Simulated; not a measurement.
# SnAs (Fm-3m): further runs

The runs below take SnAs through relaxation of cell and atoms, with LDA, BLYP+D4.

Program: an electronic-structure code. These are calculated values, not measurements. Logs are shortened: lines on timing, memory, paths and dates and some standing lists are left out, and cuts for length are marked.

### Step 1. Starting point

Symmetry: Fm-3m, No. 225, cubic system. The conventional cell has a = 5.681 Å, b = 5.681 Å, c = 5.681 Å, α = 90.00°, β = 90.00°, γ = 90.00°. Around Sn (site symmetry m-3m) lie 6 As at 2.84 Å. As (site symmetry m-3m) has 6 Sn at 2.84 Å as nearest neighbours.

### Step 2. Relaxation of cell and atoms, LDA

File input.yaml:

```yaml
crystal:
  lattice:
    - [0.0, 2.8405, 2.8405]
    - [2.8405, 0.0, 2.8405]
    - [2.8405, 2.8405, 0.0]
  atoms:
    - { symbol: Sn, position: [0.0, 0.0, 0.0] }
    - { symbol: As, position: [0.5, 0.5, 0.5] }
kpoints:
  mp_grid: { grid: [8, 8, 8] }
scf:
  occupations: { method: fermi_dirac, width: 0.05 }
hamiltonian:
  xc: lda
  pseudopotentials: { kind: all_electron, lapw: { basis_error: 0.001 } }
output:
  forces: true
  stress: true
relax:
  f_tol: 0.005
  max_steps: 60
  cell: {}
```

Potentials or basis: all-electron LAPW, scalar-relativistic.

The run is started by

```console
$ dft run input.yaml --threads 1 --pin off --max-ram 3072MiB --backend cpu --events-out ev --progress --plain --runs-dir out
```

Output:

```text
Warning: RAYON_NUM_THREADS=1 ignored (pool sized by the plan → 1); use --threads N
The last accepted step is kept in <dir> (removed where the run ends without a failure and the disk answers)
LAPW: plane waves up to 8.050 Å⁻¹, error target 1.0e-3 eV per atom; small_component_spin mean_spin; As in spheres of 1.332 Å, 23 of its electrons in bands, Dirac shells []; Sn in spheres of 1.423 Å, 22 of its electrons in bands, Dirac shells [] (how accurate: hamiltonian.pseudopotentials.lapw.basis_error, Limitations)
Engine: dft, x86_64-unknown-linux-gnu
Pseudopotentials: kind: all_electron
Pseudopotential: Sn, LAPW, valence charge 22, lapw/all_electron/scalar/gaussian/Sn, Koelling and Harmon's equation, gaussian nucleus
Pseudopotential: As, LAPW, valence charge 23, lapw/all_electron/scalar/gaussian/As, Koelling and Harmon's equation, gaussian nucleus
Functional definition: SPW92
  exchange = slater_x
  correlation = pw_c
Crystal: 2 atoms, lattice volume = 45.837 Å³
Basis set: ecut = 246.89864893511415 eV, 411 PW (Γ), exchange–correlation at level 2
Bands: 27, of which v1, the nominal top of the filled ones, is band 23 counted from 1 (22 counted from 0)
Symmetry: 48 space group operations
Space group: Fm-3m (ITA 225), of the structure as read, at distance tolerance 3.6e-5 Å
k-points: 29 of 512
Non-local potential: Sn, projectors of the file, none
Non-local potential: As, projectors of the file, none
Initial density: superposition of atomic densities (chi_scale 0.1, normalization cell, long waves kept (reshape's long-wave potential 0.00 eV rms))
Initial wavefunctions: plane waves of lowest kinetic energy (no species holds an atomic orbital)
Functional: x = slater, c = lda
iter 1 solved again at ethr=7.60e-4 eV; its pass at ethr=1.00e-1 eV (dr2=3.42e-1 eV) is discarded
SCF iter   1: F=—  HF=-229386.773290 eV  |F-HF|=—  |Δ(HF+E_count)|=         —  Δρ=2.05e-2  dr2=3.43e-1  ethr=7.60e-4  ⟨swp⟩=2.1  Hψ=4981  notcnv=0
preconditioner: auto → none  [insulator: Δε(μ)=0.168 eV  Ē_g=18.068 eV  σ=0.050 eV  W_gap=0.56  n_scr=14 (ndim 8)  ℏωp=23.9 eV  f_vac=0.000  D(μ)=1.01/eV (n_scr^D=8)  ε∞_Penn≈2.8]
iter 2 solved again at ethr=3.02e-5 eV; its pass at ethr=7.60e-4 eV (dr2=1.36e-2 eV) is discarded
SCF iter   2: F=—  HF=-229386.660449 eV  |F-HF|=—  |Δ(HF+E_count)|=   1.13e-1  Δρ=6.18e-3  dr2=1.36e-2  ethr=3.02e-5  ⟨swp⟩=2.0  Hψ=4024  notcnv=0
SCF iter   3: F=—  HF=-229386.650820 eV  |F-HF|=—  |Δ(HF+E_count)|=   9.63e-3  Δρ=3.52e-3  dr2=5.56e-3  ethr=3.02e-5  ⟨swp⟩=2.0  Hψ=2322  notcnv=0
SCF iter   4: F=—  HF=-229386.650116 eV  |F-HF|=—  |Δ(HF+E_count)|=   7.04e-4  Δρ=1.27e-3  dr2=6.66e-4  ethr=1.24e-5  ⟨swp⟩=2.0  Hψ=2280  notcnv=0
SCF iter   5: F=—  HF=-229386.649739 eV  |F-HF|=—  |Δ(HF+E_count)|=   3.77e-4  Δρ=2.44e-4  dr2=2.42e-5  ethr=1.48e-6  ⟨swp⟩=2.0  Hψ=2280  notcnv=0
SCF iter   6: F=—  HF=-229386.649732 eV  |F-HF|=—  |Δ(HF+E_count)|=   7.08e-6  Δρ=3.19e-5  dr2=4.24e-7  ethr=5.37e-8  ⟨swp⟩=2.0  Hψ=2280  notcnv=0
SCF iter   7: F=-229386.649732 eV  HF=-229386.649732 eV  |F-HF|=1.19e-9  |Δ(HF+E_count)|=   4.10e-8  Δρ=3.65e-6  dr2=4.63e-9  ethr=9.42e-10  ⟨swp⟩=2.0  Hψ=2280  notcnv=0
SCF 1 converged in 7 iterations: F = -229386.649732 eV  dr2 = 4.63e-9
relax step   1: F+E_penalty+E_count = -229386.64973236 eV  Δ(F+E_penalty+E_count) = +0.000e0 eV  max|allowed force component| = 8.053e-31 eV/Å  Δτ_max = 0.0000 Å  P = -0.340 GPa  Ω = 45.837 Å³  (7 SCF iters, accepted)
Crystal: 2 atoms, lattice volume = 45.428 Å³
Basis set: ecut = 248.37714955160857 eV, 411 PW (Γ), exchange–correlation at level 2
Initial density: handed on by an earlier stage of this run
Initial wavefunctions: those handed on with the density
iter 1 solved again at ethr=1.20e-8 eV; its pass at ethr=1.00e-1 eV (dr2=5.38e-6 eV) is discarded
SCF iter   1: F=—  HF=-229386.649753 eV  |F-HF|=—  |Δ(HF+E_count)|=         —  Δρ=1.09e-4  dr2=8.52e-6  ethr=1.20e-8  ⟨swp⟩=4.8  Hψ=4399  notcnv=0
preconditioner: auto → LDOS  [metal: Δε(μ)=0.019 eV  Ē_g=18.447 eV  σ=0.050 eV  W_gap=0.09  n_scr=14 (ndim 8)  ℏωp=24.0 eV  f_vac=0.026  D(μ)=1.29/eV (n_scr^D=14)  β→1.0]
SCF iter   2: F=—  HF=-229386.649752 eV  |F-HF|=—  |Δ(HF+E_count)|=   1.16e-6  Δρ=3.13e-5  dr2=6.86e-7  ethr=1.20e-8  ⟨swp⟩=2.0  Hψ=2280  notcnv=0
iter 3 solved again at ethr=3.16e-11 eV; its pass at ethr=1.52e-9 eV (dr2=1.42e-8 eV) is discarded
SCF iter   3: F=—  HF=-229386.649752 eV  |F-HF|=—  |Δ(HF+E_count)|=   8.67e-8  Δρ=4.03e-6  dr2=1.42e-8  ethr=3.16e-11  ⟨swp⟩=2.0  Hψ=3893  notcnv=0
SCF iter   4: F=-229386.649752 eV  HF=-229386.649752 eV  |F-HF|=2.62e-9  |Δ(HF+E_count)|=   2.63e-7  Δρ=3.26e-6  dr2=4.41e-9  ethr=3.15e-11  ⟨swp⟩=2.1  Hψ=2282  notcnv=0
SCF 2 converged in 4 iterations: F = -229386.649752 eV  dr2 = 4.41e-9
relax step   2: F+E_penalty+E_count = -229386.64975206 eV  Δ(F+E_penalty+E_count) = -1.970e-5 eV  max|allowed force component| = 3.616e-31 eV/Å  Δτ_max = 0.0000 Å  P = +0.330 GPa  Ω = 45.428 Å³  (4 SCF iters, accepted)
Crystal: 2 atoms, lattice volume = 45.628 Å³
Basis set: ecut = 247.64994891220513 eV, 411 PW (Γ), exchange–correlation at level 2
iter 1 solved again at ethr=2.67e-9 eV; its pass at ethr=1.00e-1 eV (dr2=1.20e-6 eV) is discarded
SCF iter   1: F=—  HF=-229386.649956 eV  |F-HF|=—  |Δ(HF+E_count)|=         —  Δρ=5.29e-5  dr2=1.98e-6  ethr=2.67e-9  ⟨swp⟩=5.0  Hψ=4388  notcnv=0
preconditioner: auto → LDOS  [metal: Δε(μ)=0.021 eV  Ē_g=18.424 eV  σ=0.050 eV  W_gap=0.10  n_scr=14 (ndim 8)  ℏωp=24.0 eV  f_vac=0.029  D(μ)=1.30/eV (n_scr^D=14)  β→1.0]
SCF iter   2: F=—  HF=-229386.649956 eV  |F-HF|=—  |Δ(HF+E_count)|=   2.64e-7  Δρ=1.50e-5  dr2=1.58e-7  ethr=2.67e-9  ⟨swp⟩=2.0  Hψ=2280  notcnv=0
iter 3 solved again at ethr=1.04e-11 eV; its pass at ethr=3.50e-10 eV (dr2=4.67e-9 eV) is discarded
SCF iter   3: F=—  HF=-229386.649956 eV  |F-HF|=—  |Δ(HF+E_count)|=   3.88e-8  Δρ=2.30e-6  dr2=4.66e-9  ethr=1.04e-11  ⟨swp⟩=2.0  Hψ=3893  notcnv=0
SCF iter   4: F=-229386.649956 eV  HF=-229386.649956 eV  |F-HF|=6.11e-10  |Δ(HF+E_count)|=   9.17e-8  Δρ=1.71e-6  dr2=1.19e-9  ethr=1.04e-11  ⟨swp⟩=2.0  Hψ=2281  notcnv=0
SCF 3 converged in 4 iterations: F = -229386.649956 eV  dr2 = 1.19e-9
relax step   3: F+E_penalty+E_count = -229386.64995597 eV  Δ(F+E_penalty+E_count) = -2.039e-4 eV  max|allowed force component| = 2.794e-31 eV/Å  Δτ_max = 0.0000 Å  P = -0.002 GPa  Ω = 45.628 Å³  (4 SCF iters, accepted)
iter 1 solved again at ethr=2.64e-12 eV; its pass at ethr=1.00e-1 eV (dr2=1.19e-9 eV) is discarded
SCF iter   1: F=—  HF=-229386.649956 eV  |F-HF|=—  |Δ(HF+E_count)|=         —  Δρ=1.69e-6  dr2=1.19e-9  ethr=2.69e-12 (applied; sched 2.64e-12)  ⟨swp⟩=4.1  Hψ=3893  notcnv=0
iter 2 solved again at ethr=1.00e-12 eV; its pass at ethr=2.64e-12 eV (dr2=9.99e-11 eV) is discarded
SCF iter   2: F=-229386.649956 eV  HF=-229386.649956 eV  |F-HF|=1.08e-9  |Δ(HF+E_count)|=   1.11e-9  Δρ=3.61e-7  dr2=9.97e-11  ethr=2.12e-12 (applied; sched 1.00e-12)  ⟨swp⟩=2.0  Hψ=3893  notcnv=0
SCF 4 converged in 2 iterations: F = -229386.649956 eV  dr2 = 9.97e-11
relax step   4: F+E_penalty+E_count = -229386.64995601 eV  Δ(F+E_penalty+E_count) = -4.150e-8 eV  max|allowed force component| = 6.163e-31 eV/Å  Δτ_max = 0.0000 Å  P = -0.002 GPa  Ω = 45.628 Å³  stress off target by 2.28e-3 GPa  SCF on the basis re-selected at this cell (its energy is not comparable with the rows above)  (2 SCF iters)
basis re-selected at this cell: Δ(F+E_penalty+E_count) = -4.150e-8 eV, ΔP = +0.000 GPa vs the last step (what re-selecting the basis moved, after the strain that the cell walked since its last selection, with what the two solves' SCF thresholds leave and, on support functions, any second-order correction that the steps lacked; it is no measure of the basis error at this ecutwfc). This SCF's stress stands 2.28e-3 GPa from its target on what of the cell is left free (relax.cell.stress_tol is 5.00e-2 GPa) and its largest allowed force component is 6.16e-31 eV/Å (relax.f_tol is 5.00e-3 eV/Å): within both
SCF converged after 2 iterations
Free energy (F): -229386.649956 eV
Harris-Foulkes:  -229386.649956 eV  (|F-HF|=1.08e-9)
Internal energy: -229386.640017 eV  (E = F + TS)
E sigma→0 (E₀):  -229386.644987 eV
Entropy (-TS):   -0.009939 eV (-4.969 meV/atom)
Fermi energy:    13.141615 eV
--- Per-component energies (eV) ---
  E_band       = -1928.084672
  E_kinetic    = 239374.300670
  E_xc         = -6550.426956
  E_electrostatic = -462210.513732  (all electrons and nuclei)
  E_smearing   = -0.009939  (= −TS)
  E_closure    = 0.000000  (closes the sum)
  E_atoms      = -229376.629774  (free atoms, spherical and without spin; not in F)
  Σ components = -229386.649956   (vs F -229386.649956, Δ=0.00e0)
  Basis errors (estimates in eV, not in F): energy 3.2e-4 per atom: plane waves 3.2e-4 (1.8e-4 summed), levels above the bands 1.5e-49, relativity 3.2e-9, radial functions 6.1e-6, core shells 2.7e-8; eigenvalues (radial functions only) 7.5e-7; not estimated: angular momenta, meshes, grids; target (lapw.basis_error) 1.0e-3; muffin-tin radii As 1.330 Å, Sn 1.421 Å
--- Forces (eV/Å), atoms counted from 1 ---
  atom   1  Sn     0.00000000    -0.00000000     0.00000000
  atom   2  As    -0.00000000     0.00000000     0.00000000
  max |Σ_I F_I| component: 8.22e-31 eV/Å
--- Stress (GPa, compression-positive) ---
       -0.002284      -0.000000      -0.000000
       -0.000000      -0.002284       0.000000
       -0.000000       0.000000      -0.002284
  P = ⅓ Tr σ = -0.0023 GPa (-0.023 kbar)
--- Relaxed structure (3 steps of the walk, 3 accepted, 1 SCFs on fresh bases) ---
  F+E_penalty+E_count = -229386.64995601 eV   max|allowed force component| = 6.163e-31 eV/Å   (the final SCF, on the basis selected at the relaxed cell)
  cell:  # Å, volume = 45.6284 Å³
    - [-4.0760539955079575e-34, 2.836188089996387, 2.836188089996387]
    - [2.836188089996387, -1.3375351586350926e-34, 2.836188089996387]
    - [2.836188089996387, 2.836188089996387, -1.146215076592993e-34]
  atoms:
    - { symbol: Sn, position: [1.4125520333757358e-36, -8.828450208594035e-37, -3.8845180917849785e-36] }
    - { symbol: As, position: [0.5, 0.5, 0.5] }
```

It took 6 s on 1 thread of AMD EPYC 9R45 (Zen 5), shared host; peak memory 0.37 GiB.

What came out:

- Free energy: -229386.6500 eV
- Relaxed volume: 22.81 Å³/atom
- Relaxed cell: a = 4.011 Å, b = 4.011 Å, c = 4.011 Å, α = 60.00°, β = 60.00°, γ = 60.00°
- Space group after relaxing (to 0.05 Å): Fm-3m (No. 225)
- Energy gained by relaxing: 0.1 meV/atom
- Ionic steps: 4
- Pressure after relaxing: 0.0 GPa

The path:
| step | energy change (eV) | largest force (eV/Å) | volume (Å³) |
| --- | --- | --- | --- |
| 1 | 0.0000 | 0.0000 | 45.84 |
| 2 | 0.0000 | 0.0000 | 45.43 |
| 3 | -0.0002 | 0.0000 | 45.63 |
| 4 | -0.0002 | 0.0000 | 45.63 |

Final structure:
```yaml
crystal:
  lattice:
    - [0.00000, 2.83619, 2.83619]
    - [2.83619, 0.00000, 2.83619]
    - [2.83619, 2.83619, 0.00000]
  atoms:
    - { symbol: Sn, position: [0.00000, 0.00000, 0.00000] }
    - { symbol: As, position: [0.50000, 0.50000, 0.50000] }
```

### Step 3. Relaxation of cell and atoms, BLYP+D4

Changes to input.yaml since step 2:

```diff
@@ -13,3 +13,4 @@
 hamiltonian:
-  xc: lda
+  xc: blyp
+  dispersion: d4
   pseudopotentials: { kind: all_electron, lapw: { basis_error: 0.001 } }
```

Potentials or basis: all-electron LAPW, scalar-relativistic.

The run is started by

```console
$ dft run input.yaml --threads 1 --pin off --max-ram 3072MiB --backend cpu --events-out ev --progress --plain --runs-dir out
```

Wall time 8 s (1 thread of AMD EPYC 9R45 (Zen 5), shared host); peak memory 0.35 GiB.

The run converged. Its results:

* Free energy: -229641.9039 eV
* Relaxed volume: 24.27 Å³/atom
* Relaxed cell: a = 4.094 Å, b = 4.094 Å, c = 4.094 Å, α = 60.00°, β = 60.00°, γ = 60.00°
* Space group after relaxing (to 0.05 Å): Fm-3m (No. 225)
* Energy gained by relaxing: 16.5 meV/atom
* Ionic steps: 5
* Pressure after relaxing: 0.0 GPa

The path:
| step | energy change (eV) | largest force (eV/Å) | volume (Å³) |
| --- | --- | --- | --- |
| 1 | 0.0000 | 0.0000 | 45.84 |
| 2 | -0.0096 | 0.0000 | 51.03 |
| 3 | -0.0328 | 0.0000 | 48.78 |
| 4 | -0.0331 | 0.0000 | 48.53 |
| 5 | -0.0331 | 0.0000 | 48.53 |

Final structure:
```cif
data_structure
_symmetry_space_group_name_H-M 'P 1'
_symmetry_Int_Tables_number 1
_cell_length_a 4.0944
_cell_length_b 4.0944
_cell_length_c 4.0944
_cell_angle_alpha 60.000
_cell_angle_beta 60.000
_cell_angle_gamma 60.000
_cell_volume 48.53
loop_
_atom_site_label
_atom_site_type_symbol
_atom_site_fract_x
_atom_site_fract_y
_atom_site_fract_z
_atom_site_occupancy
Sn1 Sn 0.00000 0.00000 0.00000 1
As1 As 0.50000 0.50000 0.50000 1
```

Zero-point motion and thermal expansion aren't in these numbers.
